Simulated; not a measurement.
## Gradients around a point defect in ZnS with Cs replacing Zn

Defect: Cs replacing Zn, cell charge -1, 24 atoms; a supercell of ZnS (space group P6_3mc) built from a COD entry, with the ions relaxed around the defect (PBE).

```cif
data_CsZn11S12
_symmetry_space_group_name_H-M 'P31m'
_symmetry_Int_Tables_number 157
_cell_length_a 6.6211
_cell_length_b 6.6211
_cell_length_c 12.5200
_cell_angle_alpha 90.000
_cell_angle_beta 90.000
_cell_angle_gamma 120.000
loop_
_atom_site_label
_atom_site_type_symbol
_atom_site_symmetry_multiplicity
_atom_site_Wyckoff_symbol
_atom_site_fract_x
_atom_site_fract_y
_atom_site_fract_z
Cs Cs 1 a 0.0000 0.0000 0.9637
Zn2 Zn 2 b 0.3333 0.6667 0.0094
Zn4 Zn 1 a 0.0000 0.0000 0.5110
Zn5 Zn 2 b 0.3333 0.6667 0.4985
Zn7 Zn 3 c 0.3314 0.3314 0.2567
Zn10 Zn 3 c 0.3505 0.0000 0.7528
S13 S 1 a 0.0000 0.0000 0.2090
S14 S 2 b 0.3333 0.6667 0.1942
S16 S 1 a 0.0000 0.0000 0.6996
S17 S 2 b 0.3333 0.6667 0.6790
S19 S 3 c 0.3311 0.3311 0.4427
S22 S 3 c 0.5083 0.0000 0.9160
```

One atom of each set is listed.

The numbers come from a DFT calculation (PBE, plane waves and PAW, scalar-relativistic, 420 eV cutoff, Γ-centred 3×3×2 k-points, Fermi–Dirac smearing 0.01 eV, cell charge -1).

Conventions: |V_zz| ≥ |V_yy| ≥ |V_xx|, η = (V_xx − V_yy)/V_zz, C_Q = eQV_zz/h.

Moments used: Q(133Cs) = -3.430 mb; Q(33S) = -69.40 mb; Q(67Zn) = 122.0 mb.

The last gradient column comes from a run on the pure host: its own cell of 8 atoms at the same lattice, PBE, 10×10×3 k-points, ions relaxed with PBE. Small differences can come from the two k-meshes.

(1) What gradients do the nuclei at and around the defect feel?

## Answers

(1) The run is not spin-polarised.

```csv
site,atoms alike,distance (Å),V_zz (10²¹ V/m²),η,C_Q (MHz),V_zz (η) in the pure host
Cs,1,0.00,2.04,0.00,-0.169,Zn 0.15 (0.00)
S13,1,3.07,-11.16,0.00,18.7,0.11 (0.00)
S16,1,3.31,0.32,0.00,-0.541,0.11 (0.00)
S22,3,3.31,9.54,0.63,-16.0,0.18 (0.00)
Zn10,3,3.52,2.68,0.92,7.91,-0.007 (0.00)
Zn2,2,3.87,1.19,0.00,3.52,0.15 (0.00)
Zn7,3,4.27,-1.86,0.65,-5.49,-0.007 (0.00)
S14,2,4.79,0.083,0.00,-0.140,0.11 (0.00)
S17,2,5.23,0.15,0.00,-0.250,0.11 (0.00)
Zn4,1,5.67,-0.63,0.00,-1.87,0.15 (0.00)
S19,3,6.39,-2.14,0.42,3.60,0.18 (0.00)
Zn5,2,6.97,-1.46,0.00,-4.29,0.15 (0.00)
```

Against the pure host, among the host's own atoms, the gradient tensor moves most on S13 at 3.07 Å, by 11.27 along its most changed direction (V_zz from 0.11 to -11.16); on Zn5, the farthest listed (6.97 Å), it moves by 1.61. On S13, Zn4 and Zn5 the defect's part outweighs the host's, and V_zz turns sign along the same axis.

The impurity has 8 S at 3.07–3.42 Å. It stands 0.5 Å off the host's site.

The defect repeats with the cell of 24 atoms, so it feels its images. S22, Zn2, S14, S17, S19 and Zn5 lie about as near to a second image as to the first, so V_zz and η there (zeros too) aren't those beside a lone defect. The relaxation keeps the site symmetry 3m of the start, so the impurity can move only along its axis; a start off the site could end lower. A uniform background compensates the cell's charge. Without spin–orbit coupling (the program notes it for Cs) the gradients can shift by some per cent, and by up to a factor of two as the program warns. The cell keeps the host's lattice, and with the defect in it the PBE pressure is 5 GPa (in a charged cell this depends on the convention for the mean potential). Where η is near 1 the sign of V_zz means little.

Of two timed runs behind this (inputs of 8 to 24 atoms), the shorter needed 65 s of wall time and the longer 6.6 min, on one thread of Arm Neoverse N1 or Arm Neoverse V1. Launch command: `dft run input.yaml --threads 1 --pin off --max-ram 3072MiB --backend cpu --events-out ev --progress --plain --runs-dir out`. The machines were shared, and the program was a development build.
